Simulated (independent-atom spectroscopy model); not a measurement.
Ag₃SbS₃: calculated X-ray and electron spectroscopy data

Density 5.863 g/cm³ (from a cell in the Crystallography Open Database); formula mass 542 g/mol; mass fractions Ag 59.8 %, Sb 22.5 %, S 17.8 %.

**X-ray fluorescence.** Simulated primary fluorescence of a thick homogeneous sample (Sherman equation, xraylib cascade cross sections); no secondary enhancement or detector response. Only a fixed set of main lines is modelled (Kα, Kβ; from Sc Lℓ, Lη, Lα, Lβ1-4,6,15, Lγ1-3; from Gd Mα and Mβ, which are rough), and Siegbahn partners within 80 eV are merged at their weighted mean. Lines under 1 keV or 0.3 % are left out.

Conditions: 17.479 keV photons, incidence 45°, take-off 45° from the surface.

| energy (keV) | assignment | relative intensity | depth (μm) |
| --- | --- | --- | --- |
| 2.307 | S Kα1,2 | 25.1 | 1.3 |
| 2.464 | S Kβ1,3 | 1.8 | 1.5 |
| 2.634 | Ag Lℓ | 2.8 | 1.2 |
| 2.806 | Ag Lη | 0.99 | 1.4 |
| 2.984 | Ag Lα1,2 | 100.0 | 1.7 |
| 3.151 | Ag Lβ1 | 43.8 | 1.9 |
| 3.188 | Sb Lℓ | 2.5 | 1.9 |
| 3.223 | Ag Lβ3,4 | 24.9 | 2.0 |
| 3.256 | Ag Lβ6 | 0.87 | 2.1 |
| 3.348 | Ag Lβ2,15 | 12.1 | 2.2 |
| 3.437 | Sb Lη | 0.59 | 1.2 |
| 3.520 | Ag Lγ1 | 2.7 | 1.3 |
| 3.604 | Sb Lα1,2 | 35.5 | 1.1 |
| 3.747 | Ag Lγ2,3 | 2.6 | 1.2 |
| 3.844 | Sb Lβ1 | 19.4 | 1.1 |
| 3.915 | Sb Lβ3,4 | 14.7 | 1.2 |
| 3.980 | Sb Lβ6 | 0.31 | 1.2 |
| 4.101 | Sb Lβ2,15 | 5.5 | 1.3 |
| 4.349 | Sb Lγ1 | 2.9 | 1.3 |
| 4.600 | Sb Lγ2,3 | 3.6 | 1.4 |

The depth is the 1/e sampling depth of each line in this geometry.

**X-ray optical constants.** With n = 1 − δ + iβ, δ and β are computed by summing Henke factors over the formula unit; they are rough near edges. The attenuation length counts photoabsorption alone, and no critical angle is given where β exceeds 0.3 δ.

| hν (eV) | δ | β | attenuation length (μm) | critical angle (°) |
| --- | --- | --- | --- | --- |
| 101 | 5.242e-02 | 2.446e-02 | 0.0399 | – |
| 183.3 | 9.572e-03 | 6.012e-03 | 0.0895 | – |
| 223 | 7.278e-03 | 4.271e-03 | 0.104 | – |
| 676.8 | 1.538e-03 | 1.159e-03 | 0.126 | – |
| 1486.7 | 4.371e-04 | 1.038e-04 | 0.639 | 1.69 |
| 2120 | 2.125e-04 | 3.062e-05 | 1.52 | 1.18 |
| 2984.3 | 1.039e-04 | 1.350e-05 | 2.45 | 0.826 |
| 6403.8 | 2.633e-05 | 3.245e-06 | 4.75 | 0.416 |
| 7740 | 1.812e-05 | 1.613e-06 | 7.90 | 0.345 |
| 12398.4 | 7.007e-06 | 2.764e-07 | 28.8 | 0.214 |

The total electron density is 1.56 per Å³.

**Photoelectron survey.** Simulated survey. Each area is atoms × Dirac-Hartree-Slater cross section × dipole angular factor (unpolarised light) × TPP-2M mean free path, with flat transmission and tabulated elemental binding energies, so there are no chemical shifts. The TPP-2M gap parameter is set to 0, which shortens the paths if the solid is an insulator. At this photon energy non-dipole terms are ignored and TPP-2M is extrapolated. Listed are full shells bound by more than 14 eV, with kinetic energy above 150 eV and area above 1 % of the strongest (a doublet is listed only if both partners pass the cuts on binding and kinetic energy, and then whole if its stronger partner passes 1 %); Auger lines and the 2s levels of N, O and F are left out, and shallow levels are bands in real solids.

Conditions: photon energy 2984.3 eV, 54.7° between source and analyser.

| binding energy (eV) | assignment | relative intensity |
| --- | --- | --- |
| 32.1 | Sb 4d5/2 | 5.1 |
| 33.3 | Sb 4d3/2 | 3.6 |
| 58.3 | Ag 4p3/2 | 18.8 |
| 63.7 | Ag 4p1/2 | 10.1 |
| 95.6 | Sb 4p | 14.0 |
| 97.0 | Ag 4s | 10.7 |
| 153.2 | Sb 4s | 4.7 |
| 162.5 | S 2p3/2 | 6.6 |
| 163.6 | S 2p1/2 | 3.4 |
| 230.9 | S 2s | 16.5 |
| 368.3 | Ag 3d5/2 | 65.0 |
| 374.0 | Ag 3d3/2 | 45.5 |
| 528.2 | Sb 3d5/2 | 33.7 |
| 537.5 | Sb 3d3/2 | 23.7 |
| 573.0 | Ag 3p3/2 | 100.0 |
| 603.8 | Ag 3p1/2 | 52.5 |
| 719.0 | Ag 3s | 44.6 |
| 766.4 | Sb 3p3/2 | 40.8 |
| 812.7 | Sb 3p1/2 | 21.1 |
| 940.0 | Sb 3s | 16.4 |
| 2472.0 | S 1s | 77.4 |

**Electron-excited X-ray lines.** Calculated thin-foil intensities (RBEB ionisation, xraylib yields and rates) for an ideal detector. Only a fixed set of main lines is modelled (Kα, Kβ; from Sc Lℓ, Lη, Lα, Lβ1-4,6,15, Lγ1-3; from Gd Mα and Mβ, which are rough), and Siegbahn partners within 80 eV are merged at their weighted mean. Lines under 0.5 % are left out.

Conditions: 80 keV beam, spectrum up to 40 keV.

Peaks as energy (keV) (assignment, relative intensity): 2.307 (S Kα1,2, 93.8), 2.464 (S Kβ1,3, 5.8), 2.634 (Ag Lℓ, 3.7), 2.806 (Ag Lη, 1.1), 2.984 (Ag Lα1,2, 100.0), 3.151 (Ag Lβ1, 37.9), 3.188 (Sb Lℓ, 1.3), 3.223 (Ag Lβ3,4, 9.3), 3.256 (Ag Lβ6, 0.71), 3.348 (Ag Lβ2,15, 9.1), 3.520 (Ag Lγ1, 3.5), 3.604 (Sb Lα1,2, 33.9), 3.747 (Ag Lγ2,3, 1.7), 3.844 (Sb Lβ1, 14.8), 3.915 (Sb Lβ3,4, 5.6), 4.101 (Sb Lβ2,15, 4.3), 4.349 (Sb Lγ1, 1.9), 4.600 (Sb Lγ2,3, 1.1), 21.990 (Ag Kα2, 7.4), 22.163 (Ag Kα1, 14.0), 24.932 (Ag Kβ1,3, 3.8), 25.456 (Ag Kβ2, 0.65), 26.111 (Sb Kα2, 1.7), 26.359 (Sb Kα1, 3.2), 29.710 (Sb Kβ1,3, 0.91).
